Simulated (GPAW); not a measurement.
# CuPt (R-3m) in GPAW: equation of state

How stiff is CuPt in PBEsol, and what volume does it want? The cell is scaled to several volumes.

All numbers are computed with GPAW 26.7.0; they aren't measurements. Logs are shortened: lines on timing, memory, paths and dates and some standing lists are left out, and cuts for length are marked. The log counts tension as positive stress, the text compression.

## (1) Starting point

Symmetry: R-3m, No. 166, trigonal system. Conventional cell: a = 2.725 Å, b = 2.725 Å, c = 12.733 Å, α = 90.00°, β = 90.00°, γ = 120.00°. Pt (site symmetry -3m) is surrounded by 6 Cu at 2.64 Å and 6 Pt at 2.72 Å. Around Cu (site symmetry -3m) lie 6 Pt at 2.64 Å and 6 Cu at 2.72 Å.

The cell comes from a database or a generator and needn't be the stable form of this composition.

## (2) Equation of state, PBEsol

File run.py:

```python
from ase import Atoms
from ase.eos import EquationOfState
from ase.io import Trajectory
from ase.units import GPa
from ase.parallel import parprint
from gpaw import GPAW, PW, setup_paths

setup_paths.insert(0, '.')

atoms = Atoms(['Pt', 'Cu'],
              cell=[[1.3622969706, 0.7865225227, 4.24445499],
                    [-1.3622969706, 0.7865225227, 4.24445499],
                    [0.0, -1.5730450454, 4.24445499]],
              scaled_positions=[[0.5, 0.5, 0.5],
                                [0.0, 0.0, 0.0]],
              pbc=True)

traj = Trajectory('eos.traj', 'w')
volumes, energies = [], []
for x in [0.94, 0.96, 0.98, 1.0, 1.02, 1.04, 1.06]:
    a = atoms.copy()
    a.set_cell(atoms.cell * x**(1 / 3), scale_atoms=True)
    calc = GPAW(mode=PW(600),
                xc='PBEsol',
                kpts={'size': (11, 11, 11), 'gamma': True},
                occupations={'name': 'fermi-dirac', 'width': 0.05},
                nbands=26,
                convergence={'density': 1e-05, 'energy': 1e-05},
                maxiter=150,
                txt=f'eos-{x:.2f}.txt')
    a.calc = calc
    energies.append(a.get_potential_energy(force_consistent=True))
    volumes.append(a.get_volume())
    p = -a.get_stress()[:3].mean() / GPa
    calc.write(f'eos-{x:.2f}.gpw')
    traj.write(a)
    parprint(f'{x:.2f} {volumes[-1]:10.4f} A^3 {energies[-1]:14.6f} eV {p:9.3f} GPa', flush=True)

v0, e0, B = EquationOfState(volumes, energies, eos='birchmurnaghan').fit()
parprint(f'V0 = {v0:.4f} A^3, E0 = {e0:.6f} eV, B0 = {B / GPa:.2f} GPa')
```

Potentials or basis: PAW data sets generated in the run's folder for this functional, pw.

On the command line:

```sh
> gpaw-setup -f PBEsol Cu Pt
> OMP_NUM_THREADS=1 mpirun -n 4 gpaw python run.py
```

The log of the run:

```text
__  _  _
 | _ |_)|_||  |
 |__||  | ||/\| - 26.7.0

Input parameters:
  mode=PW(ecut=600.0),
  convergence={'density': 1e-05, 'energy': 1e-05},
  kpts=MonkhorstPack(size=(11, 11, 11), gamma=True),
  maxiter=150,
  nbands=26,
  occupations=Occupations(name='fermi-dirac', width=0.05),
  xc=XC(name='PBEsol')

Diagonalizing LCAO Hamiltonian
Converting LCAO to pw mode

       Pt

       Cu

Atoms  # Å, Bohr magnetons
|   | symbol |        x |        y |        z |    initial magnetic moments |
|---|--------|----------|----------|----------|-----------------------------|
| 0 |     Pt | 0.000000 | 0.000000 | 6.236714 | ( 0.0000,  0.0000,  0.0000) |
| 1 |     Cu | 0.000000 | 0.000000 | 0.000000 | ( 0.0000,  0.0000,  0.0000) |

Unit cell  # Å
| periodic |         x |         y |        z |  lengths |    angles |
|----------|-----------|-----------|----------|----------|-----------|
|      yes |  1.334487 |  0.770467 | 4.157809 | 4.434169 | 35.029996 |
|      yes | -1.334487 |  0.770467 | 4.157809 | 4.434169 | 35.029996 |
|      yes |  0.000000 | -1.540933 | 4.157809 | 4.434169 | 35.029996 |

Number of symmetries: 12
Symmetry operations  # r_c * U_cc + t_c -> r_c
|    | kind |            matrix            |
|----|------|------------------------------|
|  0 |  E   |  1, 0, 0,  0, 1, 0,  0, 0, 1 |
|  1 |  σ   |  1, 0, 0,  0, 0, 1,  0, 1, 0 |
|  2 |  σ   |  0, 1, 0,  1, 0, 0,  0, 0, 1 |
|  3 |  C3  |  0, 1, 0,  0, 0, 1,  1, 0, 0 |
|  4 |  C3  |  0, 0, 1,  1, 0, 0,  0, 1, 0 |
|  5 |  σ   |  0, 0, 1,  0, 1, 0,  1, 0, 0 |
|  6 |  C2  |  0, 0,-1,  0,-1, 0, -1, 0, 0 |
|  7 |  S6  |  0, 0,-1, -1, 0, 0,  0,-1, 0 |
|  8 |  S6  |  0,-1, 0,  0, 0,-1, -1, 0, 0 |
|  9 |  C2  |  0,-1, 0, -1, 0, 0,  0, 0,-1 |
| 10 |  C2  | -1, 0, 0,  0, 0,-1,  0,-1, 0 |
| 11 |  i   | -1, 0, 0,  0,-1, 0,  0, 0,-1 |

BZ-sampling:
  Number of BZ points: 1331
  Number of IBZ points: 146

  Monkhorst-Pack size: [11, 11, 11]
  Monkhorst-Pack shift: [0, 0, 0]

K-points  # in reciprocal-cell coordinates
|     |                                coordinates |     weight |
|-----|--------------------------------------------|------------|
|   0 | (  0.00000000,   0.00000000,   0.00000000) | 0.00075131 |
|   1 | (  0.09090909,   0.00000000,  -0.09090909) | 0.00450789 |
|   2 | (  0.09090909,   0.00000000,   0.00000000) | 0.00450789 |
|   3 | (  0.09090909,   0.09090909,  -0.09090909) | 0.00450789 |
|   4 | (  0.09090909,   0.09090909,   0.00000000) | 0.00450789 |
|   5 | (  0.09090909,   0.09090909,   0.09090909) | 0.00150263 |
|   6 | (  0.18181818,  -0.09090909,  -0.09090909) | 0.00450789 |
|   7 | (  0.18181818,   0.00000000,  -0.18181818) | 0.00450789 |
|   8 | (  0.18181818,   0.00000000,  -0.09090909) | 0.00901578 |
|   9 | (  0.18181818,   0.00000000,   0.00000000) | 0.00450789 |
| ... |                                            |            |
| 145 | (  0.45454545,   0.45454545,   0.45454545) | 0.00150263 |

Plane wave coefficients: 881
Cutoff: 600.0 eV

Spin-components: 1 (collinear spins)
Bands:           26
Projectors:      12
Spin-degeneracy: 2
Datatype:        complex128

Parallelization:
  kpt:    4
  domain: 1
  band:   1

Density:
  Valence electrons: 27.0
  Components: 1
  Grid points: [27 27 27]
  Charge: 0.0  # |e|

Potential:
  Grid points: [27 27 27]

species:
  Pt:
    name:    Platinum
    Z:       78.0
    valence: 16
    core:    62
    charge:  0.0  # [|e|]
    compensation charges:
      type: gauss
      rc: 0.41  # [Å]
      lmax: 2
    cutoffs:
      filter: 2.26  # [Å]
      core: 2.26  # [Å]
    projectors
    | kind |    occ | energy [eV] | rcut [Å] |
    |------|--------|-------------|----------|
    |   6s |  1.000 |      -5.666 |    1.307 |
    |   5p |  6.000 |     -56.073 |    1.371 |
    |   6p |  0.000 |      -0.783 |    1.371 |
    |   5d |  9.000 |      -6.179 |    1.307 |
    |    s |        |      21.545 |    1.307 |
    |    d |        |      21.032 |    1.307 |

    Using partial waves for Pt as LCAO basis

  Cu:
    name:    Copper
    Z:       29.0
    valence: 11
    core:    18
    charge:  0.0  # [|e|]
    compensation charges:
      type: gauss
      rc: 0.33  # [Å]
      lmax: 2
    cutoffs:
      filter: 2.06  # [Å]
      core: 2.43  # [Å]
    projectors
    | kind |    occ | energy [eV] | rcut [Å] |
    |------|--------|-------------|----------|
    |   4s |  1.000 |      -4.607 |    1.164 |
    |   4p |  0.000 |      -0.637 |    1.164 |
    |   3d | 10.000 |      -5.060 |    1.058 |
    |    s |        |      22.604 |    1.164 |
    |    p |        |      26.574 |    1.164 |
    |    d |        |      22.151 |    1.058 |

    Using partial waves for Cu as LCAO basis

Reference energy: -545220.071491  # eV

eigensolver:
  PPCG
  Converge bands: occupied
  niter=2

density mixing:
  MSR1-Mixer
  Pratt-step length: 0.05
  Maximum mixing coefficient: 0.75
  Old densities: 10
  SVD Regularization: 0.005
  Good broyden scale: 1.0
  Trust region scale: 1.0
  Backstep threshold: 4.0
  History deletion threshold: 6.0
  Fourier metric: weight=20.0, sigma=0.015

occupation numbers:
  Fermi-Dirac:
    width: 0.0500  # eV

poisson solver:
  ecut: 4800.0  # eV

xc functional:
  name: PBEsol with 2 nearest neighbor stencil

convergence criteria:
- Maximum integral of absolute [dens]ity change: 1e-05 electrons / valence electron
- Maximum [total energy] change in last 3 cyles: 1e-05 eV / valence electron
- Maximum integral of absolute [eigenst]ate change: 4e-08 eV^2 / valence electron
maximum number of iterations: 150

SCF iterations
|iter     | |      energy | eigst |  dens |
|---------|-|-------------|-------|-------|
|iter:   1| |  -13.241950 | +0.07 |       |
|iter:   2| |  -12.720598 | -2.65 | -1.04 |
|iter:   3| |  -11.952544 | -2.24 | -1.12 |
|iter:   4| |  -11.813121 | -2.82 | -1.53 |
|iter:   5| |  -11.792733 | -3.69 | -2.04 |
|iter:   6| |  -11.787225 | -3.85 | -2.30 |
|iter:   7| |  -11.787111 | -4.41 | -2.78 |
|iter:   8| |  -11.787168c| -5.07 | -3.24 |
|iter:   9| |  -11.787170c| -6.30 | -3.97 |
|iter:  10| |  -11.787170c| -7.68c| -4.58 |
|iter:  11| |  -11.787169c| -7.45c| -4.86 |
|iter:  12| |  -11.787169c| -8.46c| -5.89c|

Converged in 12 steps
Energy contributions relative to reference atoms: (reference = -545220.071491)

Energy contributions:
  Kinetic:         -10.286623
  Coulomb:           7.232128
  Zero:             -0.525540
  External:          0.000000
  Xc:               -8.202588
  Entropy:          -0.009093
  Spinorbit:         0.000000
  ----------------------------
  Free energy:     -11.791716
  Extrapolated:    -11.787169

dipole moment: (0.000000, -0.000000, -27.121987)  # |e|*Ang

Fermi level: 10.720
Eigenvalues  # (at kpt = [0.000, 0.000, 0.000])
| band index |      eig [eV] | occ [0-2] |
|------------|---------------|-----------|
|          0 |       -41.891 |     2.000 |
|        ... |               |           |
|          7 |         7.780 |     2.000 |
|          8 |         7.780 |     2.000 |
|          9 |         7.994 |     2.000 |
|         10 |         8.936 |     2.000 |
|         11 |         8.936 |     2.000 |
|         12 |        10.494 |     1.978 |
[... 8 lines left out ...]
|         21 |        34.771 |     0.000 |
|         22 |        35.831 |     0.000 |
|        ... |               |           |
|         25 |        36.963 |     0.000 |

No gap
No difference between direct/indirect transitions

Stress tensor  # eV/Ang^3
|         x |         y |         z |
|-----------|-----------|-----------|
| -0.075115 | -0.000000 | -0.000000 |
| -0.000000 | -0.075115 | -0.000000 |
| -0.000000 | -0.000000 | -0.077070 |

# Writing to eos-0.94.gpw (mode='')
```

Run time: 6.4 min. Hardware: 4 MPI ranks of Arm Neoverse V1, shared host; peak memory 0.32 GiB.

Results:

- Equilibrium volume: 13.46 Å³/atom
- Bulk modulus at fixed shape and positions: 224 GPa
- Pressure derivative of the bulk modulus: 5.2

Energy against volume, from the lowest point:
| volume (Å³/atom) | energy (meV/atom) |
| --- | --- |
| 12.825 | 22.70 |
| 13.098 | 6.77 |
| 13.371 | 0.00 |
| 13.644 | 1.31 |
| 13.916 | 9.73 |
| 14.189 | 24.42 |
| 14.462 | 44.63 |

Caveat: with these Cu and Au data sets, volumes or pressures lay over 1.5 % or 2 GPa off other programs in two to four cells of ten; the cell was scaled at fixed shape and fractional positions, which overstates the stiffness of a crystal with free parameters, most of all of layers and chains; the program warned that so skewed a cell can give wrong results.
